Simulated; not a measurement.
Level of theory: DFT PBE, scalar-relativistic, plane waves, PAW, and for the lanthanide a 4f-in-core norm-conserving potential. All cells share a 770 eV cutoff and Γ-centred k meshes spaced about 0.3 Å⁻¹ or finer (0.25 for metals, 2π included). No spin polarisation.

Temperature and zero-point effects are left out.

Compare these two cells of ErB₂, each relaxed at this level.

1.

```
CELL_PARAMETERS angstrom
-2.54091 2.54091 1.58464
2.54091 -2.54091 1.58464
2.54091 2.54091 -1.58464
ATOMIC_POSITIONS crystal
Er 0.00000 0.00000 0.00000
B 0.00000 0.50000 0.50000
B 0.50000 0.00000 0.50000
```

2.

```
CELL_PARAMETERS angstrom
3.26799 0.00000 0.00000
-1.63399 2.83016 0.00000
0.00000 0.00000 3.78959
ATOMIC_POSITIONS crystal
Er 0.00000 0.00000 0.00000
B 0.33333 0.66667 0.50000
B 0.66667 0.33333 0.50000
```

Question: Which is lower in energy, and by how much?

Answer: Cell 2 is lower, by 0.33 eV/atom. Cell 1 has space group I4/mmm (No. 139), 13.6 Å³/atom and no gap on its mesh; cell 2 has the AlB2 type, space group P6/mmm (No. 191), 11.7 Å³/atom and no gap. Counting B atoms around Er (those within 1.25 times the shortest such distance or 1.15 times the sum of covalent radii; a plus sign parts nearer from farther groups), cell 1 has Er 4+8 and cell 2 has Er 12. Cell 1 holds B–B chains (shortest 1.58 Å); cell 2 holds B–B nets (shortest 1.89 Å). The denser one is the lower, and pressure would at first widen the difference. In cell 1, around Er lie 4 B at 2.54 Å, 8 B at 2.99 Å and 2 Er at 3.17 Å; B has 2 B at 1.58 Å, 2 Er at 2.54 Å and 4 Er at 2.99 Å. In cell 2, Er has 12 B at 2.67 Å; B is surrounded by 3 B at 1.89 Å and 6 Er at 2.67 Å. Both come from trial cells of a structure search. Cell 2 has the structure into which a cell as deposited in COD relaxes.

With atoms moved at random, cell 2 came back. Cell 1 had no clear such test and can be a saddle point.

The lanthanide is trivalent by construction, without f bands, f moments or other valences.

Wall-clock times, where recorded: PBE cell relaxation (4 runs, 3 atoms), 39 to 71 s each on one thread; PBE phonon run, 4.5 min on 3 threads. They ran on Arm Neoverse V2. Launch command of the longest: `dft run input.yaml --threads 3 --pin off --max-ram 8448MiB --backend cpu --events-out ev --progress --plain --runs-dir out`. This isn't a like-for-like benchmark. The hosts were shared, so the times are rough. The program was a development build.
